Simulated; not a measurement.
In5AgS8 (F-43m) from a database of computed structures, relaxed with r2SCAN. Space group F-43m (No. 216), cubic; a = 10.883 Å in the conventional setting, 23.01 Å³ an atom. In is surrounded by 4 S at 2.52 Å; In is surrounded by 6 S at 2.58–2.70 Å; Ag is surrounded by 4 S at 2.50 Å; S is surrounded by 1 Ag at 2.50 Å and 3 In at 2.58 Å; S is surrounded by 4 In at 2.52–2.70 Å.

```xyz
14
Lattice="0.0000 5.4413 5.4413 5.4413 0.0000 5.4413 5.4413 5.4413 0.0000" Properties=species:S:1:pos:R:3 pbc="T T T"
In    0.0000    0.0000    0.0000
In    4.1450    6.7376    4.1450
In    4.1450    4.1450    6.7376
In    6.7376    4.1450    4.1450
In    6.7376    6.7376    6.7376
Ag    2.7206    2.7206    2.7206
S     4.1620    4.1620    4.1620
S     4.1620    6.7206    6.7206
S     6.7206    6.7206    4.1620
S     6.7206    4.1620    6.7206
S     6.8983    9.4255    6.8983
S     9.4255    6.8983    6.8983
S     6.8983    6.8983    9.4255
S     9.4255    9.4255    9.4255
```

The questions ask for values computed with an electronic-structure code on this geometry. (Simulation; no magnetic order is allowed.)

Question: Is there a gap with r2SCAN, and of what kind?

Answer: r2SCAN gives an indirect gap of 0.45 eV, from K–Γ (0.40 of the way from K) to Γ; the least direct gap is 0.51 eV at Γ.

Question: Estimate the gap with PBE on 4×4×4.

Answer: With PBE the valence top lies at K–Γ (0.40 of the way from K) and the conduction bottom at Γ, 0.04 eV higher; the smallest vertical gap, at Γ, is 0.12 eV. (This is within a few times the smearing of 0.02 eV, so the filling near the edges can be smeared.) The gap differs by -0.41 eV from r2SCAN's.

Question: How does the gap change from r2SCAN to PBE+SOC (4×4×4)?

Answer: With PBE+SOC the valence top lies at K–Γ (0.40 of the way from K) and the conduction bottom at Γ, 0.03 eV higher; the smallest vertical gap, at Γ, is 0.12 eV. (With 0.02 eV of smearing so small a gap leaves both edges partly filled, and it could close between the points sampled.) Spin-orbit coupling itself accounts for -0.01 eV. The gap differs by -0.42 eV from r2SCAN's.

Question: Estimate the gap with HSE06 on 2×2×2.

Answer: HSE06 gives an indirect gap of 0.98 eV, from K–Γ (0.40 of the way from K) to Γ; the least direct gap is 1.04 eV at Γ. The gap differs by +0.53 eV from r2SCAN's.

Only the levels marked +SOC include spin-orbit coupling.

Where an edge lies off the special points, it is a point of the mesh or the k point where a search put PBE's edge or least direct gap, reused for the other functionals, whose own edges may lie a little apart; PBE's own value is read along its path and can be a few hundredths of an eV high.

The meshes of the hybrids are coarse, so their gaps aren't converged to the digits shown.

Gaps under 0.1 eV (PBE, PBE+SOC) can't be told from a closed one: the bands may be in normal order or already inverted, which a gap's size doesn't show.

Time and hardware: 6 timed runs behind this (inputs of 14 atoms) took 8.5 to 72 s of wall time each (median 28 s), on one NVIDIA H100 GPU, with 2 threads of AMD EPYC 7R13 (Zen 3). For example: PBE relaxation, 8.5 s; r2SCAN relaxation, 28 s; r2SCAN single point, 29 s; PBE band structure, 45 s; HSE06 single point, 72 s. The times give a sense of scale, and aren't a controlled comparison. The hosts were shared, and the program was a development build.
